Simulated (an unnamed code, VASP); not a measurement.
## Ta2N in VASP and in the unnamed code

```xyz
9
Lattice="5.3139 0.0000 0.0000 -2.6570 4.6020 0.0000 0.0000 0.0000 4.9560" Properties=species:S:1:pos:R:3 pbc="T T T"
Ta    1.7723    3.0698    3.7313
Ta   -0.8846    1.5322    3.7313
Ta    1.7693    0.0000    3.7313
Ta    0.8846    1.5322    1.2247
Ta   -1.7723    3.0698    1.2247
Ta    3.5446    0.0000    1.2247
N     2.6570    1.5340    2.4780
N     0.0000    3.0680    2.4780
N     0.0000    0.0000    0.0000
```

The cell comes from a database or a generator and needn't be the stable form of this composition.

Alike in both runs: functional PBE; k mesh 9 × 9 × 8; occupations gaussian, width 0.1 eV; no spin polarisation.

The unnamed code relaxed the structure, and its values are those at the end. VASP's run is a single point on that final structure, the one shown.

|  | VASP | unnamed code |
| --- | --- | --- |
| version | VASP 6.6.1 | unnamed code |
| potentials or method | VASP PAW PBE potentials, release 64 (Ta_pv, N) | scalar-relativistic, plane waves, PAW |
| plane-wave cutoff (eV) | 520 | 420 |
| valence electrons in the cell | 81 | 93 |

|  | VASP | unnamed code | unnamed code less VASP |
| --- | --- | --- | --- |
| gap on the k mesh at the Fermi level (eV) | none | none | - |
| pressure (GPa) | 0.5 | 0.0 | -0.48 |
| rms of the force components (eV/Å) | 0.007 | 0.000 | -0.0068 |

A gap of «none» marks a metal or a gap that the smearing closes. The two sets of potentials don't hold the same shells in valence.

Spin-orbit coupling is left out, which matters for the levels of Ta.

How long it took:

|  | VASP | unnamed code |
| --- | --- | --- |
| wall time | not given | 33 s |
| run on | 1 core | 4 threads |
| processor | Intel Xeon 6975P-C (Granite Rapids) | Intel Xeon 6975P-C (Granite Rapids) |
| launch command | `mpirun -np 1 vasp_std > vasp.out` | `dft run input.yaml --threads 4 --pin off --max-ram 10240MiB --backend cpu --events-out ev --progress --plain --runs-dir out` |

Each time is that of a single run on a host shared with other jobs, which can slow it. The unnamed code's time covers its whole relaxation, of 7 steps. The unnamed code was a development build. These times show the scale of the cost.
